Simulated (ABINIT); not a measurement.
CsBr, 2 atoms in the cell. Symmetry: Pm-3m, No. 221, cubic system. The conventional cell has a = 4.326 Å, b = 4.326 Å, c = 4.326 Å, α = 90.00°, β = 90.00°, γ = 90.00°. Cs (site symmetry m-3m) is surrounded by 8 Br at 3.75 Å. Around Br (site symmetry m-3m) lie 8 Cs at 3.75 Å. The cell comes from a database or a generator and needn't be the stable form of this composition.

- Program: ABINIT 10.8.3 (patched build)
- Task: single point
- Functional: PBEsol
- Potentials or basis: PseudoDojo NC SR PBEsol v0.4.1 standard
- Cutoff: 517 eV
- k mesh: 4 × 4 × 4
- Occupations: fermi-dirac, width 0.05 eV
- Spin: no spin polarisation

Potentials or basis: PseudoDojo NC SR PBEsol v0.4.1 standard.

Run with:

```bash
$ abinit run.abi > log 2>&1
```

Hardware: 1 thread of Intel(R) Xeon(R) Processor @ 2.70GHz (shared host).

Task: Estimate the wall time of this run.

Result: It took 11 s on 1 thread of Intel(R) Xeon(R) Processor @ 2.70GHz (shared host), peak memory 0.07 GiB. Counts: scf iterations 10, mpi ranks 1, k points 10, bands 12, plane waves 2176.
